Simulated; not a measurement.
Debugging a scan of the energy under strain of ZrN, space group Fm-3m (unnamed code through its Python package).

Script `strain.py`:
```python
"""A shear strain scan of ZrN."""

import dft as az
import matplotlib.pyplot as plt
import numpy as np

vectors0 = np.array([
    [0.0, 2.3, 2.3],
    [2.3, 0.0, 2.3],
    [2.3, 2.3, 0.0],
])
sites = [
    ("Zr", (0.5, 0.5, 0.5)),
    ("N", (0.0, 0.0, 0.0)),
]


def build(cell):
    crystal = az.Crystal(lattice=az.Lattice.of(cell))
    for symbol, position in sites:
        crystal = crystal.atom(symbol, position)
    return crystal

# clamped ions: the fractional positions stay as typed
values = np.linspace(-0.03, 0.03, 5)
energies = []
for d in values:
    strain = np.array([[0, d / 2, 0], [d / 2, 0, 0], [0, 0, 0]])
    cell = vectors0 @ (np.eye(3) + strain)
    base = build(cell).calculation()
    base = base.basis(34 * az.Ry)
    base = base.occupations("cold", width=0.15)
    base = base.functional("PBE")
    base = base.kpoints(13, 13, 13)
    base = base
    r = base.run(threads=1, pin="off").report
    energies.append(r["free_energy_ev"] / len(sites))
    s = r["stress_gpa"]
    print(f"d = {d:+.4f}  stress xx yy zz xy (GPa, compression positive): {s[0][0]:8.3f} {s[1][1]:8.3f} {s[2][2]:8.3f} {s[0][1]:8.3f}")
energies = np.array(energies)

for value, e in zip(values, energies):
    print(f"strain {value:7.3f}   E - Emin = {1000 * (e - energies.min()):9.3f} meV/atom")
plt.figure(figsize=(4.5, 3))
plt.plot(values, 1000 * (energies - energies.min()), "o-")
plt.xlabel("strain")
plt.ylabel("meV/atom")
plt.tight_layout()
plt.savefig("strain.png", dpi=100)
curvature = 2 * np.polyfit(values, energies, 3)[1]
volume = abs(np.linalg.det(vectors0)) / len(sites)
print(f"d2E/dd2 over the volume: {curvature / volume * 160.21766:.1f} GPa")
```

```console
$ python strain.py
Traceback (most recent call last):
  File "strain.py", line 38, in <module>
    s = r["stress_gpa"]
        ~^^^^^^^^^^^^^^
KeyError: 'stress_gpa'
$ echo $?
1
```

Why does it end like this?

The fault: the script reads a product that it never asked for. The change:

```diff
--- before
+++ after
@@ -34,3 +34,3 @@
     base = base.kpoints(13, 13, 13)
-    base = base
+    base = base.stress()
     r = base.run(threads=1, pin="off").report
```

The mended script runs so:

```console
$ python strain.py
d = -0.0300  stress xx yy zz xy (GPa, compression positive):   -0.721   -0.721   -0.979    3.714
d = -0.0150  stress xx yy zz xy (GPa, compression positive):   -0.828   -0.828   -0.908    1.931
d = +0.0000  stress xx yy zz xy (GPa, compression positive):   -0.873   -0.873   -0.873    0.000
d = +0.0150  stress xx yy zz xy (GPa, compression positive):   -0.828   -0.828   -0.908   -1.931
d = +0.0300  stress xx yy zz xy (GPa, compression positive):   -0.721   -0.721   -0.979   -3.714
strain  -0.030   E - Emin =     4.327 meV/atom
strain  -0.015   E - Emin =     1.105 meV/atom
strain   0.000   E - Emin =     0.000 meV/atom
strain   0.015   E - Emin =     1.106 meV/atom
strain   0.030   E - Emin =     4.327 meV/atom
d2E/dd2 over the volume: 126.2 GPa
```

Spin is left out of this run. The curvature belongs to this strain pattern and to the cell's stress; it equals a single elastic constant only for simple patterns. In a metal a curvature from energy changes of a few meV or less hangs on mesh and smearing, in size and even in sign. Of the deposited cell: the entry's cell lengths or inner coordinates differ somewhat from later room-temperature determinations. The structure is a deposited one; some such entries were measured under pressure or heat, so a shift against it needn't be the functional's error alone. The ions keep their fractional positions (clamped ions). Finished in 18 s on 1 thread of Arm Neoverse V2, with other jobs on the host, peak memory 0.5 GiB.
